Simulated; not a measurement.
Runs of the program on ThP. The structure is cubic, space group Fm-3m (No. 225). The conventional cell has a = 5.824 Å, b = 5.824 Å, c = 5.824 Å, α = 90.00°, β = 90.00°, γ = 90.00°. Around Th (site symmetry m-3m) lie 6 P at 2.91 Å. P (site symmetry m-3m) is surrounded by 6 Th at 2.91 Å.

```csv
level,cutoff (eV),gap on the mesh (eV),pressure (GPa),relaxed volume (Å³/atom)
BLYP,420,none,0.0,26.38
RPBE,420,none,0.0,(b)
revPBE,420,none,0.0,25.40
PBEsol,420,none,0.0,(a)
r2SCAN,500,none,0.0,25.28
```

Alike in all rows: task relaxation of cell and atoms; potentials or basis built-in PAW; no spin polarisation; cell relaxed; k mesh 8 × 8 × 8; smearing fermi-dirac 0.05 eV.

Task: Estimate the missing entries.

Result: (a) 24.42; (b) 25.50.

Caveats: the plane-wave basis is chosen anew once the cell has moved, so the energies of steps on either side of that aren't comparable; spin-orbit coupling is left out, which moves the levels of the heavy elements; the PAW data sets come from PBE, with cores solved anew for the run's functional, which leaves a small shift of forces and pressure; the magnetic or orbital state may not be the lowest (some runs).

A k mesh can miss the band edges, and the runs leave out spin-orbit coupling on Th.

A gap of «none» marks a metal or a gap under the smearing width.

Wall time of the runs with 2 atoms in the input: revPBE cell relaxation, 4.2 s; PBEsol cell relaxation, 4.4 s; RPBE cell relaxation, 4.4 s; BLYP cell relaxation, 4.6 s; r2SCAN cell relaxation, 8.7 s. They ran on 2 threads of AMD EPYC 7R13 (Zen 3). This isn't a like-for-like benchmark. The hosts were shared with other jobs. The program was a development build.
